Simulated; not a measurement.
# CuPt (R-3m): notebook

Runs on CuPt. Level: PBE0. Tasks: single point, equation of state.

All numbers are computed with an electronic-structure code; they aren't measurements. Logs are shortened: lines on timing, memory, paths and dates and some standing lists are left out, and cuts for length are marked.

## Step 1: Starting point

Symmetry: R-3m, No. 166, trigonal system. The conventional cell has a = 2.725 Å, b = 2.725 Å, c = 12.733 Å, α = 90.00°, β = 90.00°, γ = 120.00°. Around Pt (site symmetry -3m) lie 6 Cu at 2.64 Å and 6 Pt at 2.72 Å. Cu (site symmetry -3m) has 6 Pt at 2.64 Å and 6 Cu at 2.72 Å as nearest neighbours.

The cell comes from a database or a generator and needn't be the stable form of this composition.

## Step 2: Single point, PBE0, 12.82 Å³/atom (volume scaled by 0.94)

Contents of input:

```
crystal:
  lattice:
    - [1.3344871883, 0.7704665374, 4.1578091473]
    - [-1.3344871883, 0.7704665374, 4.1578091473]
    - [0.0, -1.5409330749, 4.1578091473]
  atoms:
    - { symbol: Pt, position: [0.5, 0.5, 0.5] }
    - { symbol: Cu, position: [0.0, 0.0, 0.0] }
hamiltonian:
  xc: pbe0
  pseudopotentials: { kind: paw }
kpoints:
  mp_grid: { grid: [8, 8, 8] }
scf:
  occupations: { method: fermi_dirac, width: 0.05 }
output:
  forces: true
  stress: true
  eigenvalues: true
  write_density: true
  write_potential: true
  elf: true
  volumetric_format: npy
```

Potentials or basis: built-in PAW.

The log of the run:

```text
Warning: output.stress: scf.convergence.dr2_threshold = 1e-7 eV (the SCF's general default) is looser than the 2e-10 eV advised for a printed stress (1e-10 eV for each atom of the cell: 2). What an SCF threshold leaves in a stress goes as its square root, and in the free energy as the threshold itself, and one threshold admits the most on a small cell: of the crystals measured, under no hybrid functional and no lock of the moments, on runs that ended without the residual-converged pass, on stresses that held no estimate of that error, the worst erred by over 100 MPa in a component at 1e-7 eV an atom and by under 5 at 1e-10. Set scf.convergence.dr2_threshold to 2e-10 eV or tighter. The threshold is an SCF's pass mark: one that does not reach it within its budget of iterations ends unconverged, or closes short of it on a stop that the run arms, and scf.convergence.dr2_threshold's page says what that costs each kind of run
Warning: output.stress: scf.exx.energy_threshold = 1e-6 eV is looser than the 2e-8 eV advised for a stress under a hybrid functional (1e-8 eV for each atom of the cell: 2). Every SCF of the exchange loop can meet its threshold on dr2 while the loop round them stops early: no threshold on dr2 bounds what that leaves in the stress. Set scf.exx.energy_threshold to 2e-8 eV or tighter. The threshold is the loop's pass mark: a loop that does not reach it within its budget of cycles ends unconverged, and scf.exx.energy_threshold's page has the law
basis.fft_grid_basis auto: the FFT boxes are laid along the combinations [[1, -1, 0], [0, 1, 0], [0, -1, 1]] of the cell's own vectors, 2.669, 4.434 and 2.669 Å long. The dense box has 18×30×18 points. Along the cell's own vectors, as sized, it would have 30×30×30, 2.78 times as many. Of the 12 symmetry operations that the crystal satisfies within crystal.symmetry.tolerance (time reversal apart; of a slab, those that keep its plane) the dense box along the cell's own vectors carries 12, and the one as laid loses 8 of those. basis.fft_grid_basis: typed keeps the cell's own vectors: state it where this run's energies or levels are differenced outside the engine with another run's, or held beside a run that keeps those vectors. Those combinations have planes normal to reciprocal vector 3, as the cell's own vectors have. Each planar average written beside output.write_density, output.write_potential has a row for each plane of the box: 18. The volumetric files lie along those combinations, not along the cell's own vectors: a cube or XSF file states them, and fields.json those of NumPy files.
GPUs: using 1 of 1 available (devices: 1).
Engine: dft, x86_64-unknown-linux-gnu
Pseudopotentials: kind: paw
Pseudopotential: Pt, paw, valence charge 18, recommended cutoff 420 eV (normal), Pt.paw
Pseudopotential: Cu, paw, valence charge 19, recommended cutoff 420 eV (normal), Cu.paw
Functional definition: PBE0
  parameter a = 0.25
  parameter kappa = 0.804
  parameter beta = 0.06672455060314922
  exchange = (1 - a)*pbe_x(kappa = kappa, mu = beta*pi^2/3) + a*exact_x
  correlation = pbe_c(beta = beta)
device memory: the entry about to start is reckoned to put 0.9 GiB on a device that reports 51.1 GiB free (of which the cap on the GPU budget leaves the run 18.0 GiB)
GPU FFT provider: cuFFT
GPU libraries: cuBLAS 13.8.2, cuFFT 12.4.0, cuSOLVER 12.3.4
Crystal: 2 atoms, lattice volume = 25.650 Å³
Basis set: ecut = 420 eV, 523 PW (Γ), FFT grids on a1−a2, a2, −a2+a3, exchange–correlation on 36×60×36 points (8 copies of the dense FFT grid, shifted against one another)
Bands: 23, of which v1, the nominal top of the filled ones, is band 19 counted from 1 (18 counted from 0)
Symmetry: 12 space group operations
Space group: R-3m (ITA 166), of the structure as read, at distance tolerance 2.9e-5 Å
k-points: 65 of 512
Non-local potential: Pt, projectors of the file, l = 0: 3, l = 1: 2, l = 2: 2, l = 3: 1
Non-local potential: Cu, projectors of the file, l = 0: 3, l = 1: 2, l = 2: 3, l = 3: 1
PAW form: soft (Blöchl's): semilocal exchange-correlation on the pseudo side does not see the compensation charge
PAW frozen core: Pt, regenerated for the run's functional, and the local potential with it (the file was generated under x = pbe(κ = 0.804, μ = 0.2195149727645171), c = pbe(β = 0.06672455060314922))
PAW frozen core: Cu, regenerated for the run's functional, and the local potential with it (the file was generated under x = pbe(κ = 0.804, μ = 0.2195149727645171), c = pbe(β = 0.06672455060314922))
PAW one-centre angular grid: Pt, 590 points (default); XC on 64 Gauss nodes
PAW one-centre angular grid: Cu, 590 points (default); XC on 64 Gauss nodes
Initial density: superposition of atomic densities (neutral atoms: chi_scale 0, normalization atom), corrected by the library's trained network
Initial wavefunctions: pseudopotential atomic-orbital guess
GPU buffer pool allocated for 9720 grid points (all kernels)
GPU transforms: local potential and band sums: pruned to the plane-wave sphere, on 18×30×18
Functional: x = pbe(κ = 0.804, μ = 0.2195149727645171), c = pbe(β = 0.06672455060314922), warm-up for x = 0.75 pbe(κ = 0.804, μ = 0.2195149727645171) + 0.25 exact, c = pbe(β = 0.06672455060314922)
SCF iter   1: F=—  HF=-19148.346148 eV  |F-HF|=—  |Δ(HF+E_count)|=         —  Δρ=7.99e-3  dr2=1.90e-2  ethr=1.77e-3  ⟨swp⟩=7.6  Hψ=6344  notcnv=0
preconditioner: auto → Kerker (q_TF=auto, 2.900 Å⁻¹)  [metal: Δε(μ)=0.010 eV  Ē_g=11.341 eV  σ=0.050 eV  W_gap=0.05  n_scr=14 (ndim 8)  ℏωp=33.6 eV  f_vac=0.000  D(μ)=1.80/eV (n_scr^D=22)]
SCF iter   2: F=—  HF=-19148.344215 eV  |F-HF|=—  |Δ(HF+E_count)|=   1.93e-3  Δρ=3.95e-3  dr2=5.90e-3  ethr=5.12e-5  ⟨swp⟩=3.8  Hψ=3125  notcnv=0  defer=48
SCF iter   3: F=—  HF=-19148.343254 eV  |F-HF|=—  |Δ(HF+E_count)|=   9.61e-4  Δρ=1.13e-3  dr2=6.19e-4  ethr=1.60e-5  ⟨swp⟩=3.0  Hψ=2923  notcnv=0  defer=7
SCF iter   4: F=—  HF=-19148.343184 eV  |F-HF|=—  |Δ(HF+E_count)|=   6.95e-5  Δρ=7.66e-4  dr2=1.20e-4  ethr=1.67e-6  ⟨swp⟩=3.1  Hψ=2967  notcnv=0  defer=3
SCF iter   5: F=—  HF=-19148.343147 eV  |F-HF|=—  |Δ(HF+E_count)|=   3.74e-5  Δρ=1.96e-4  dr2=1.34e-5  ethr=3.23e-7  ⟨swp⟩=3.1  Hψ=3288  notcnv=0  defer=2
[... 153 lines left out ...]
SCF iter   6: F=—  HF=-19146.906265 eV  |F-HF|=—  |Δ(HF+E_count)|=   8.39e-9  Δρ=2.94e-6  dr2=2.60e-7  ethr=3.07e-11  ⟨swp⟩=3.0  Hψ=3146  notcnv=0
SCF iter   7: F=-19146.906265 eV  HF=-19146.906265 eV  |F-HF|=5.97e-10  |Δ(HF+E_count)|=   9.07e-7  Δρ=3.65e-6  dr2=8.72e-8  ethr=1.90e-12  ⟨swp⟩=3.9  Hψ=3728  notcnv=0  defer=1
SCF 10 converged in 7 iterations: F = -19146.906265 eV  dr2 = 8.72e-8
hybrid outer 1: dexx = +1.613e-5 eV, tail = 1.77e-7 eV
GPU FFT provider: cuFFT
GPU libraries: cuBLAS 13.8.2, cuFFT 12.4.0, cuSOLVER 12.3.4
GPU buffer pool allocated for 9720 grid points (all kernels)
GPU transforms: local potential and band sums: pruned to the plane-wave sphere, on 18×30×18
Exchange kernel: α = 0.2500, full range, Wigner–Seitz truncation, v(0) = 18631.0411 eV·Å³, q-mesh 8×8×8, nearest image of the exchange supercell L = 21.35 Å, pair-density grid 16×30×16, without the augmentation charges, whose exchange is taken in its separable form by FFT convolution over the k-point mesh (the finest that the files' search goes to), smooth part of the exact exchange by density-matrix convolution in up to 4.76 GiB of GPU memory as planned if the GPU has room (build and FFT work areas not counted)
Frozen-core exchange: fock
SCF iter   1: F=—  HF=-19146.906266 eV  |F-HF|=—  |Δ(HF+E_count)|=         —  Δρ=4.37e-6  dr2=5.42e-8  ethr=2.39e-9  ⟨swp⟩=2.6  Hψ=3030  notcnv=0
preconditioner: auto → none  [insulator: Δε(μ)=0.184 eV  Ē_g=13.948 eV  σ=0.050 eV  W_gap=0.66  n_scr=14 (ndim 8)  ℏωp=33.6 eV  f_vac=0.000  D(μ)=0.22/eV (n_scr^D=0)]
SCF iter   2: F=—  HF=-19146.906266 eV  |F-HF|=—  |Δ(HF+E_count)|=   1.21e-7  Δρ=1.25e-6  dr2=3.43e-8  ethr=3.15e-12  ⟨swp⟩=3.2  Hψ=2854  notcnv=0  defer=3
SCF iter   3: F=—  HF=-19146.906266 eV  |F-HF|=—  |Δ(HF+E_count)|=   7.55e-8  Δρ=1.59e-6  dr2=2.29e-8  ethr=1.01e-12 (applied; sched 1.00e-12)  ⟨swp⟩=2.4  Hψ=2750  notcnv=0
Mixer restart at iter 3: flushing history
SCF iter   4: F=—  HF=-19146.906266 eV  |F-HF|=—  |Δ(HF+E_count)|=   4.95e-8  Δρ=1.50e-6  dr2=1.53e-8  ethr=1.01e-12 (applied; sched 1.00e-12)  ⟨swp⟩=2.4  Hψ=2745  notcnv=0
SCF iter   5: F=-19146.906266 eV  HF=-19146.906266 eV  |F-HF|=8.73e-11  |Δ(HF+E_count)|=   3.29e-8  Δρ=1.51e-6  dr2=1.02e-8  ethr=1.04e-12 (applied; sched 1.00e-12)  ⟨swp⟩=2.8  Hψ=2804  notcnv=0
SCF 11 converged in 5 iterations: F = -19146.906266 eV  dr2 = 1.02e-8
  Residual-converged pass: ⟨swp⟩=2.1  Hψ=2403  notcnv=0  max |occ|·‖R‖ = 2.4e-6 eV (tolerance 2.4e-6 eV)  dr2=1.02e-8  dr2_onsite=1.80e-11  max |Δocc| = 1.1e-13
hybrid outer 2: dexx = +7.596e-7 eV, tail = 3.09e-8 eV, Δε = 5.18e-3 eV (about 1.48e-3 eV left of the loop's levels)
exact exchange: an outer loop of this run ended on a state whose frontier levels can be filled otherwise, and a further loop was made from that state with electrons moved between them. It converged no lower than the two loops' stops tell apart, in 12 SCF iterations, so its state is not used
hybrid SCF converged: 5 outer / 30 inner (+9 warm-up), last move |dexx| = 4.31e-9 eV, tail = 9.49e-9 eV
Stability not checked: this state was not tested for a lower state beside it, because the functional holds exact exchange (a hybrid, or Hartree-Fock), whose exchange loop this test does not read (fock_operator; see scf.lower_state_search)
Free energy (F): -19146.906241 eV
Frozen-core exchange: fock
Harris-Foulkes:  -19146.906241 eV  (|F-HF|=1.42e-9)
Internal energy: -19146.903978 eV  (E = F + TS)
E sigma→0 (E₀):  -19146.905110 eV
Entropy (-TS):   -0.002264 eV (-1.132 meV/atom)
Fermi energy:    20.963921 eV
--- Per-component energies (eV) ---
  E_band       = -538.662903
  E_kinetic    = 943.513474
  E_local      = -5491.265656  (includes V_loc(G=0)·N_el)
  E_nonlocal   = 605.677275
  E_hartree    = 2358.482820
  E_xc         = -271.580995
  E_vxc        = -323.331549  (∫ρ·V_xc dr)
  E_exx        = -188.533087  (= α·E_x^exact, valence–valence)
  E_paw        = -11019.708287  (= ΣΔE_a)
  E_vpaw       = -613.154543  (= ΣTr[D̂ρ^β])
  E_aug_tail   = 0.000453  (compensation charges beyond the density's cutoff)
  E_ewald      = -6081.211996
  E_core_change = -2.277977  (= ΣΔE_core)
  E_smearing   = -0.002264  (= −TS)
  E_closure    = -0.000000  (closes the sum)
  Σ components = -19146.906241   (vs F -19146.906241, Δ=0.00e0)
--- Forces (eV/Å), atoms counted from 1 ---
  atom   1  Pt     0.00000000     0.00000000    -0.00000000
  atom   2  Cu     0.00000000    -0.00000000     0.00000000
  max |Σ_I F_I| component: 3.37e-29 eV/Å
--- Stress (GPa, compression-positive) ---
       16.730929       0.000000      -0.000000
       -0.000000      16.730929      -0.000000
        0.000000      -0.000000      17.192182
  P = ⅓ Tr σ = 16.8847 GPa (168.847 kbar)
--- Band table (eV; the first three rows and the last of 65) ---
  k-point 0: bands = ["-97.2289", "-82.0550", "-53.0474", "-52.9855", "-52.9855", "-34.8984", "-34.7492", "-34.7492", "9.6149", "13.0735", "15.9318", "15.9318", "16.5362", "16.5362", "16.8102", "17.8383", "17.8383", "19.9627", "19.9627", "21.2908", "29.0689", "37.9794", "41.4636"]
  k-point 1: bands = ["-97.2280", "-82.0484", "-53.0465", "-52.9941", "-52.9879", "-34.8883", "-34.8472", "-34.7739", "10.2789", "13.5130", "15.6222", "16.2962", "16.3355", "16.6837", "16.9274", "17.6348", "17.9877", "18.0344", "19.7288", "23.8330", "29.2431", "38.4138", "39.7573"]
  k-point 2: bands = ["-97.2258", "-82.0320", "-53.0441", "-53.0150", "-52.9938", "-35.0802", "-34.8622", "-34.8328", "11.9165", "14.2177", "15.3682", "15.5943", "16.7708", "16.8830", "16.9294", "17.2099", "17.8585", "18.8245", "19.2745", "26.2275", "30.2593", "34.0246", "38.9221"]
  k-point 64: bands = ["-97.2288", "-82.0553", "-53.0453", "-52.9853", "-52.9853", "-34.8986", "-34.7500", "-34.7500", "11.0685", "13.4633", "16.0162", "16.3672", "16.3672", "16.6751", "16.8791", "16.8791", "17.5718", "17.5718", "19.0894", "19.0894", "35.6687", "38.5081", "39.6101"]
```

Wall time 2.1 min (1 × NVIDIA H100 80GB HBM3 with 2 threads of AMD EPYC 7R13 (Zen 3), shared host); peak memory 3.2 GiB.

What came out:

```yaml
Free_energy: -19146.9062 eV
Pressure: 16.9 GPa
Band_gap_on_the_k_mesh: none (metal or under the smearing width)
```

Caveat: the PAW data sets come from PBE, with cores solved anew for the run's functional, which leaves a small shift of forces and pressure; the thresholds are loose for stress.

## Step 3: Single point, PBE0, 13.10 Å³/atom (volume scaled by 0.96)

Contents of input:

```
crystal:
  lattice:
    - [1.3438852951, 0.7758925369, 4.1870904581]
    - [-1.3438852951, 0.7758925369, 4.1870904581]
    - [0.0, -1.5517850738, 4.1870904581]
  atoms:
    - { symbol: Pt, position: [0.5, 0.5, 0.5] }
    - { symbol: Cu, position: [0.0, 0.0, 0.0] }
hamiltonian:
  xc: pbe0
  pseudopotentials: { kind: paw }
kpoints:
  mp_grid: { grid: [8, 8, 8] }
scf:
  occupations: { method: fermi_dirac, width: 0.05 }
output:
  forces: true
  stress: true
  eigenvalues: true
```

Potentials or basis: built-in PAW.

It took 46 s on 1 × NVIDIA H100 80GB HBM3 with 2 threads of AMD EPYC 7R13 (Zen 3), shared host; peak memory 3.1 GiB.

It converged, with:

```
Free energy            : -19146.9537 eV
Pressure               : 11.1 GPa
Band gap on the k mesh : none (metal or under the smearing width)
```

Caveat: the PAW data sets come from PBE, with cores solved anew for the run's functional, which leaves a small shift of forces and pressure; the thresholds are loose for stress.

## Step 4: Single point, PBE0, 13.37 Å³/atom (volume scaled by 0.98)

input, as its differences from that of step 3:

```diff
@@ -2,5 +2,5 @@
   lattice:
-    - [1.3438852951, 0.7758925369, 4.1870904581]
-    - [-1.3438852951, 0.7758925369, 4.1870904581]
-    - [0.0, -1.5517850738, 4.1870904581]
+    - [1.3531537624, 0.781243689, 4.2159678566]
+    - [-1.3531537624, 0.781243689, 4.2159678566]
+    - [0.0, -1.562487378, 4.2159678566]
   atoms:
```

Wall time 49 s (1 × NVIDIA H100 80GB HBM3 with 2 threads of AMD EPYC 7R13 (Zen 3), shared host); peak memory 3.2 GiB.

The run converged. Its results:

```
Free energy            : -19146.9826 eV
Pressure               : 6.0 GPa
Band gap on the k mesh : none (metal or under the smearing width)
```

Caveat: the PAW data sets come from PBE, with cores solved anew for the run's functional, which leaves a small shift of forces and pressure; the thresholds are loose for stress.

## Step 5: Single point, PBE0, 13.64 Å³/atom

input, as its differences from that of step 4:

```diff
@@ -2,5 +2,5 @@
   lattice:
-    - [1.3531537624, 0.781243689, 4.2159678566]
-    - [-1.3531537624, 0.781243689, 4.2159678566]
-    - [0.0, -1.562487378, 4.2159678566]
+    - [1.3622969706, 0.7865225227, 4.24445499]
+    - [-1.3622969706, 0.7865225227, 4.24445499]
+    - [0.0, -1.5730450454, 4.24445499]
   atoms:
```

Run time: 46 s. Hardware: 1 × NVIDIA H100 80GB HBM3 with 2 threads of AMD EPYC 7R13 (Zen 3), shared host; peak memory 3.2 GiB.

Results (log left out):

| Quantity | Value |
| --- | --- |
| Free energy | -19146.9958 eV |
| Pressure | 1.5 GPa |
| Band gap on the k mesh | none (metal or under the smearing width) |

Caveat: the PAW data sets come from PBE, with cores solved anew for the run's functional, which leaves a small shift of forces and pressure; the thresholds are loose for stress.

## Step 6: Single point, PBE0, 13.92 Å³/atom (volume scaled by 1.02)

input, as its differences from that of step 5:

```diff
@@ -2,5 +2,5 @@
   lattice:
-    - [1.3622969706, 0.7865225227, 4.24445499]
-    - [-1.3622969706, 0.7865225227, 4.24445499]
-    - [0.0, -1.5730450454, 4.24445499]
+    - [1.3713190678, 0.7917314329, 4.2725647826]
+    - [-1.3713190678, 0.7917314329, 4.2725647826]
+    - [0.0, -1.5834628659, 4.2725647826]
   atoms:
@@ -19 +19,5 @@
   eigenvalues: true
+  write_density: true
+  write_potential: true
+  elf: true
+  volumetric_format: npy
```

Potentials or basis: built-in PAW.

Wall time 47 s (1 × NVIDIA H100 80GB HBM3 with 2 threads of AMD EPYC 7R13 (Zen 3), shared host); peak memory 3.4 GiB.

The run converged. Its results:

- Free energy: -19146.9939 eV
- Pressure: -2.5 GPa
- Band gap on the k mesh: none (metal or under the smearing width)

Caveat: the PAW data sets come from PBE, with cores solved anew for the run's functional, which leaves a small shift of forces and pressure; the thresholds are loose for stress.

## Step 7: Single point, PBE0, 14.19 Å³/atom (volume scaled by 1.04)

Contents of input:

```
crystal:
  lattice:
    - [1.3802239866, 0.7968726902, 4.3003094872]
    - [-1.3802239866, 0.7968726902, 4.3003094872]
    - [0.0, -1.5937453804, 4.3003094872]
  atoms:
    - { symbol: Pt, position: [0.5, 0.5, 0.5] }
    - { symbol: Cu, position: [0.0, 0.0, 0.0] }
hamiltonian:
  xc: pbe0
  pseudopotentials: { kind: paw }
kpoints:
  mp_grid: { grid: [8, 8, 8] }
scf:
  occupations: { method: fermi_dirac, width: 0.05 }
output:
  forces: true
  stress: true
  eigenvalues: true
```

It took 46 s on 1 × NVIDIA H100 80GB HBM3 with 2 threads of AMD EPYC 7R13 (Zen 3), shared host; peak memory 3.4 GiB.

The run converged. Its results:

```yaml
Free_energy: -19146.9793 eV
Pressure: -6.0 GPa
Band_gap_on_the_k_mesh: none (metal or under the smearing width)
```

Caveat: the PAW data sets come from PBE, with cores solved anew for the run's functional, which leaves a small shift of forces and pressure; the thresholds are loose for stress.

## Step 8: Single point, PBE0, 14.46 Å³/atom (volume scaled by 1.06)

input, as its differences from that of step 7:

```diff
@@ -2,5 +2,5 @@
   lattice:
-    - [1.3802239866, 0.7968726902, 4.3003094872]
-    - [-1.3802239866, 0.7968726902, 4.3003094872]
-    - [0.0, -1.5937453804, 4.3003094872]
+    - [1.3890154592, 0.8019484493, 4.327700732]
+    - [-1.3890154592, 0.8019484493, 4.327700732]
+    - [0.0, -1.6038968985, 4.327700732]
   atoms:
```

Run time: 43 s. Hardware: 1 × NVIDIA H100 80GB HBM3 with 2 threads of AMD EPYC 7R13 (Zen 3), shared host; peak memory 3.5 GiB.

Results (log left out):

| Item | Value |
| --- | --- |
| Free energy | -19146.9535 eV |
| Pressure | -9.1 GPa |
| Band gap on the k mesh | none (metal or under the smearing width) |

Caveat: the PAW data sets come from PBE, with cores solved anew for the run's functional, which leaves a small shift of forces and pressure; the thresholds are loose for stress.

## Step 9: Equation of state, PBE0

Potentials or basis: built-in PAW.

This step only gathers the single runs of the series.

What came out:

- Equilibrium volume: 13.75 Å³/atom
- Bulk modulus at fixed shape and positions: 205 GPa
- Pressure derivative of the bulk modulus: 4.9

Energy against volume, from the lowest point:
```tsv
volume (Å³/atom)	energy (meV/atom)
12.825	44.79
13.098	21.06
13.371	6.62
13.644	0.00
13.916	0.95
14.189	8.25
14.462	21.16
```

Caveat: the cell was scaled at fixed shape and fractional positions, which overstates the stiffness of a crystal with free parameters, most of all of layers and chains; the PAW data sets were made with another functional, which shifts forces and pressure a little. The run has no spin-orbit coupling, so splittings on Pt are missing.
